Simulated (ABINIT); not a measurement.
Set up this calculation in ABINIT 10.8.3 (patched build), as the native input.

| Item | Value |
| --- | --- |
| Task | single point |
| Functional | PBEsol |
| Potentials or basis | JTH PAW PBE v2.0 |
| Cutoff | 707 eV |
| k mesh | 7 × 7 × 7 |
| Occupations | fermi-dirac, width 0.05 eV |
| Spin | no spin polarisation |
| Fine-grid cutoff | 1306.15 eV |

Crystal: SnS.

```
Sn S
1.0
     2.07400   -5.74000    0.00000
     2.07400    5.74000    0.00000
     0.00000    0.00000    4.17700
Sn S
2 2
Direct
  0.12000 0.88000 0.75000
  0.88000 0.12000 0.25000
  0.34900 0.65100 0.75000
  0.65100 0.34900 0.25000
```

Measurements of this composition are mostly on another form, of space group No. 62.

One way to write it, as run:

run.abi

```
pp_dirpath "./"
pseudos "Sn.GGA_PBE-JTH.xml, S.GGA_PBE-JTH.xml"

acell 3*1.0
rprim
     3.9192919825   -10.8470279554     0.0000000000
     3.9192919825    10.8470279554     0.0000000000
     0.0000000000     0.0000000000     7.8933860226
ntypat 2
znucl 50 16
natom 4
typat 1 1 2 2
xred
     0.1200000000     0.8800000000     0.7500000000
     0.8800000000     0.1200000000     0.2500000000
     0.3490000000     0.6510000000     0.7500000000
     0.6510000000     0.3490000000     0.2500000000
chkprim 0
chksymtnons 0
tolsym 1.0e-6

ecut 26.0
pawecutdg 48.0
pawxcdev 0

kptopt 1
ngkpt 7 7 7
nshiftk 1
shiftk 0.0 0.0 0.0

ixc -116133

nband 24
occopt 3
tsmear 0.05 eV

nstep 100
tolvrs 1.0e-9

iomode 3
prtwf 0
prtden 0
prteig 0
prtebands 0
```

Potentials or basis: JTH PAW PBE v2.0.

Launch:

```console
$ abinit run.abi > log 2>&1
```

Results of the run:

```
Pressure                                              : -4.5 GPa
Largest force                                         : 0.466 eV/Å
Band gap on the k mesh                                : 0.78 eV, indirect (least direct gap 0.91 eV)
Valence electrons inside the program's atomic spheres : Sn 11.75; S 3.51
```

Caveat: the PAW data sets were made with another functional, which shifts forces and pressure a little; spin-orbit coupling is left out, which moves the levels of the heavy elements; an odd mesh through Γ misses points on the zone boundary, where band edges often lie; the cell was measured hot, at 905 K.

It took 5 min on 1 thread of Arm Neoverse V1 (shared host), peak memory 0.34 GiB.
